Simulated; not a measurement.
**Notes on KCuSe**

```
Se K Cu
1.0
     4.17413    0.00000    0.00000
    -2.08707    3.61491    0.00000
     0.00000    0.00000    9.52661
Se K Cu
2 2 2
Cartesian
  -0.0002 2.4101 2.3817
  2.0869 1.2048 7.1450
  0.0000 0.0000 0.0000
  0.0000 0.0000 4.7633
  -0.0002 2.4101 7.1450
  2.0869 1.2048 2.3817
```

Single point with r2SCAN, no spin polarisation. Cutoff 500 eV, PAW datasets, 7×7×3 Γ-centred k mesh, fermi-dirac filling (width 0.0561 eV).

Stress: The pressure is -0.1 GPa (compression positive), so with the atoms held at these fractions the cell is close to zero pressure.
Charges: Bader charges in e: K +0.78, Cu +0.22, Se -1.00. In the mean K gives up most and Se takes most.
Contacts: Se–Cu at 2.41 Å: least valence density 0.45 e/Å³ and ELF 0.26 there. K–Se at 3.39 Å: least valence density 0.07 e/Å³ and ELF 0.04 there, a closed-shell (ionic or weak) contact. K–Cu at 3.39 Å: least valence density 0.05 e/Å³ and ELF 0.03 there. Both are smooth PAW fields, read partly inside the augmentation spheres.
Band edges: Within 0.7 eV of the edges, the states project mainly on Cu d (48 %) and Se p (46 %) below the gap and on K s (32 %), Se s (26 %) and Cu s (24 %) above it.
Electronic structure: The gap is 0.64 eV, direct at the points sampled.
Formation energy: -0.81 eV an atom against the elements' usual phases (free molecules for gases, crystals otherwise, with no correction for O₂ or N₂), so it is bound against them; other compounds may still compete. Relaxing would lower it.

Origin: a database entry at a rescaled volume.

The run behind this (6 atoms in its input) took 60 s of wall time on one thread (processor not recorded). The program was a development build.
